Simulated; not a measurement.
**BaRuO3: which magnetic state is lowest?**

Computed with an electronic-structure code, DFT r2SCAN, scalar-relativistic, plane waves, PAW.

```
Ba Ru O
1.0
     4.06367    0.00000    0.00000
     0.00000    4.06367    0.00000
     0.00000    0.00000    4.06367
Ba Ru O
1 1 3
Direct
  0.00000 0.00000 0.00000
  0.50000 0.50000 0.50000
  0.50000 0.50000 0.00000
  0.50000 0.00000 0.50000
  0.00000 0.50000 0.50000
```

```json
{
 "plane-wave cutoff": "500 eV",
 "Γ-centred k-mesh": "10×10×10",
 "occupation rule": "Gaussian smearing, 0.1 eV",
 "list of starting moments (μB, in atom order)": "0 1 0 0 0",
 "check for lower electronic states after the SCF": "off"
}
```

All runs keep this geometry, which isn't relaxed for the lowest state (largest force there 0.000 eV/Å, pressure -5.3 GPa) and needn't be a stable compound; relaxing each order would shift the differences by some 10 meV/atom, going by the pressures and a bulk modulus of about 150 GPa. A propagation vector, in units of the reciprocal vectors, doubles the cell, which takes an equally dense mesh. r2SCAN tends to overstate moments in metals, so a weak moment here may be absent in the real material. Site moments are spin moments in atom-centred spheres that scale with the neighbour distance. The states are those that the runs reached from these starts; a lower one can exist.

Task: Starts tried: no spin; ferromagnetic; antiferromagnetic, doubled cell, propagation vector (0, 0, 1/2). Which state comes out lowest, and what are the moments?

Result: The lowest state is ferromagnetic, reached from the start “ferromagnetic”, with site moments (μB) Ru +1.30, O +0.19 (×3).

| start | ends | energy above lowest (meV/atom) | site moments (μB) | gap on mesh (eV) | P (GPa) |
| --- | --- | --- | --- | --- | --- |
| no spin | non-magnetic | 66.1 | none over 0.05 | metal | -8.1 |
| ferromagnetic | ferromagnetic | 0.00 | Ru +1.30, O +0.19 (×3) | metal | -5.3 |
| antiferromagnetic, doubled cell, propagation vector (0, 0, 1/2) | antiferromagnetic | 18.8 | Ru +1.13, O +0.20 (×2), Ru -1.13, O -0.20 (×2) | metal | -6.0 |

Symmetry holds off the tilts and polar distortions that many cubic perovskites undergo.

Cost: 3 runs of about 2.7 core-minutes in all, on Arm Neoverse V2 (shared hosts).